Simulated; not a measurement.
## ZnIn2Te4: reading a single point

```
In Zn Te
1.0
     0.00000    6.17101    0.00000
     6.17101    0.00000    0.00000
     3.08551    3.08551   -6.16900
In Zn Te
2 1 4
Cartesian
  3.0855 3.0855 0.0000
  3.0855 6.1710 -3.0845
  0.0000 0.0000 0.0000
  4.6283 4.6283 -4.6267
  1.5428 4.6283 -1.5422
  7.7138 7.7138 -4.6267
  4.6283 1.5428 -1.5422
```

The numbers come from plane-wave PAW DFT: PBE, no spin polarisation, 420 eV, 5×5×5 Γ-centred k points, fermi-dirac occupations (width 0.1 eV). Nothing was relaxed.

**Contacts.** In–Te at 2.67 Å: least valence density 0.44 e/Å³ and ELF 0.49 there. Zn–Te at 2.67 Å: least valence density 0.35 e/Å³ and ELF 0.35 there. These are pseudo-fields; inside the PAW spheres they differ from the all-electron ones.
**Electronic structure.** The gap is 1.18 eV, direct at the points sampled.
**Forces.** The largest is on Te4 (and as large on other atoms): 1.63 eV/Å, components (0.21, -1.60, 0.28). It makes 126° with the line to a nearest neighbour, In1 at 2.67 Å.
**Formation energy.** -0.25 eV an atom against the elements' usual phases (free molecules for gases, crystals otherwise, with no correction for O₂ or N₂), so it is bound against them; other compounds may still compete. Relaxing would lower it.

Origin: a database entry at a rescaled volume. Caveats: no spin-orbit coupling, which can shift this gap by tenths of an eV; atoms or cell far from equilibrium.

Run time: the run behind this (7 atoms in its input) took 90 s (wall time) on one thread (processor not recorded). The program was a development build.
